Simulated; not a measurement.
All numbers below come from an electronic-structure code, DFT PBE, scalar-relativistic, plane waves, PAW. All cells share a 420 eV cutoff and Γ-centred k meshes spaced about 0.3 Å⁻¹ or finer (0.25 for metals, 2π included). Collinear spin where magnetic atoms keep a moment.

A is a structure of YbRh2 on record, a cell as deposited in COD. B is the lowest cell that a search over 38 trial structures found without seeing A, relaxed at this level.

A.

Space group Fd-3m:1 (No. 227). a = 7.432 Å, b = 7.432 Å, c = 7.432 Å, α = 90.00°, β = 90.00°, γ = 90.00°
| atom | site | symmetry | x | y | z |
| --- | --- | --- | --- | --- | --- |
| Yb | 8b | -43m | 0.0000 | 0.0000 | 0.5000 |
| Rh | 16c | .-3m | 0.1250 | 0.1250 | 0.1250 |

B.

Space group Fd-3m:1 (No. 227). a = 7.525 Å, b = 7.525 Å, c = 7.525 Å, α = 90.00°, β = 90.00°, γ = 90.00°
```tsv
atom	site	symmetry	x	y	z
Yb	8b	-43m	0.0000	0.0000	0.5000
Rh	16c	.-3m	0.1250	0.1250	0.1250
```

Task: Relax A in the same way. Is it the structure of B, and which is lower?

Result: A relaxes into the same structure; its volume changes by 3.8 % to 17.75 Å³/atom. A ends with no moments, B has no moments. The two are level, and the search found it.

The cell is a metal run without spin; a magnetic state may lie lower. The 4f shell of Yb is treated without a Hubbard U.

Some types were kept out of the candidates beforehand, so the set may lack a known form.

Time and hardware: 3 of the runs behind this (PBE cell relaxation; inputs of 6 atoms) took 52 to 66 s of wall time each, on one thread of Intel Xeon at 2.7 GHz. Launch command: `dft run input.yaml --threads 1 --pin off --max-ram 2560MiB --backend cpu --events-out ev --progress --plain --runs-dir out`. The hosts were shared, and the program was a development build.
